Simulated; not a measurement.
## Choice of functional: NbRh

```
Nb Rh
1.0
     2.84200    0.00000    0.00000
     0.00000    2.84200    0.00000
     0.00000    0.00000    3.80900
Nb Rh
1 1
Direct
  0.00000 0.00000 0.00000
  0.50000 0.50000 0.50000
```

Atom numbers follow the list: Nb1, Rh2.

The geometry is COD entry 2310202, unchecked; take it as a test cell.

One fixed cell is solved with several functionals by PAW (frozen-core files), scalar-relativistically. A positive pressure means that the functional wants a larger cell.

The PAW files were made with PBE; their cores are remade for each functional.

Sampling and basis: a Γ-centred 14×14×11 k mesh, Fermi–Dirac smearing of 0.05 eV, cutoff 420 eV, no spin polarisation.

Cutoffs: PBE 420 eV, LDA 420 eV, PBEsol 420 eV, r²SCAN 500 eV.

Question: One of the runs gave P (GPa) = -5.67, lowest level at Γ above −25 eV, from the valence-band top or, without a gap, the Fermi level (eV) = -7.12. Which setting was it?
A. LDA
B. PBE
C. r²SCAN
D. PBEsol

Answer: A. The full set:
| setting | P (GPa) | lowest level at Γ above −25 eV, from the valence-band top or, without a gap, the Fermi level (eV) |
| --- | --- | --- |
| PBE | 7.59 | -7.08 |
| LDA | -5.67 | -7.12 |
| PBEsol | -0.71 | -7.13 |
| r²SCAN | 4.03 | -7.44 |

Time and hardware: 4 timed runs behind this (inputs of 2 atoms) took 9.3 to 25 s of wall time each, on one thread of Arm Neoverse V1. Launch command: `dft run input.yaml --threads 1 --pin off --max-ram 2048MiB --backend cpu --events-out ev --progress --plain --runs-dir out`. The hosts were shared, so the times are rough. The program was a development build.
